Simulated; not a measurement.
## BaAl2Si2O8: Electric field gradients

The cell is a computed structure from the Materials Project (it need not be an observed phase), taken as it stands.

```yaml
crystal:
  lattice:
    - [5.41872, 0.00000, 0.00000]
    - [-2.70936, 4.69275, 0.00000]
    - [0.00000, 0.00000, 7.91866]
  atoms:
    - { symbol: Ba, position: [0.00000, 0.00000, 0.00000] }
    - { symbol: Al, position: [0.33333, 0.66667, 0.70299] }
    - { symbol: Al, position: [0.66667, 0.33333, 0.29701] }
    - { symbol: Si, position: [0.66667, 0.33333, 0.71661] }
    - { symbol: Si, position: [0.33333, 0.66667, 0.28339] }
    - { symbol: O, position: [0.99069, 0.49534, 0.79515] }
    - { symbol: O, position: [0.50466, 0.49534, 0.79515] }
    - { symbol: O, position: [0.50466, 0.00932, 0.79515] }
    - { symbol: O, position: [0.00932, 0.50466, 0.20485] }
    - { symbol: O, position: [0.49534, 0.50466, 0.20485] }
    - { symbol: O, position: [0.49534, 0.99069, 0.20485] }
    - { symbol: O, position: [0.33333, 0.66667, 0.48607] }
    - { symbol: O, position: [0.66667, 0.33333, 0.51392] }
```

Sites (sets of like atoms) are named by element and the number of their first atom in this list.

The numbers come from a DFT calculation (r2SCAN, plane waves and PAW, scalar-relativistic, 500 eV cutoff, Γ-centred 5×5×3 k-points, Fermi–Dirac smearing 0.02 eV).

Conventions: |V_zz| ≥ |V_yy| ≥ |V_xx|, η = (V_xx − V_yy)/V_zz, C_Q = eQV_zz/h. Directions are in the Cartesian axes of the cell vectors above, for the atom listed; none is given where the gradient is under 0.02 or η is above 0.95.

(1) What field gradients does the calculation give at each kind of site?

Results:

(1) 

```csv
site,first atom,first shell,V_zz (10²¹ V/m²),η,"direction of V_zz (x, y, z)"
Ba,1,12 O at 3.16 Å,7.89,0.00,0.00 0.00 1.00
Al,2,4 O at 1.72–1.77 Å,-0.79,0.00,0.00 0.00 1.00
Si,4,4 O at 1.60–1.64 Å,-0.64,0.00,0.00 0.00 1.00
O6,6,"1 Si at 1.64 Å, 1 Al at 1.77 Å, angle 133°; also 2 Ba at 3.16 Å",5.11,0.06,0.85 0.49 0.16
O12,12,"1 Si at 1.60 Å, 1 Al at 1.72 Å, angle 180°",7.59,0.00,0.00 0.00 1.00
```

An axis of threefold or higher order runs through Ba, Al, Si and O12, so V_zz lies along it and η is zero. At O6 V_zz runs parallel to the line that joins its two neighbours (within 11°).

At this cell the principal stresses reach 5 GPa in size with r2SCAN, which can matter for small gradients. The largest force is 0.3 eV/Å, so the atoms aren't at the calculated equilibrium and relaxing them would move these values. Without spin–orbit coupling (the program notes it for Ba) the gradients can shift by some per cent, and by up to a factor of two, as the program warns. With these PAW files V_zz is typically within 2 to 3 % of all-electron values, but misses above 10 % occur on Al.

The run took 29 s of wall time (29 s of CPU time) and 0.91 GiB at its peak, on 1 thread of Arm Neoverse V1 (aarch64; 8 cores open to the job, memory cap 2.5 GiB, no GPU), a shared host with a load of 0.7 a core.
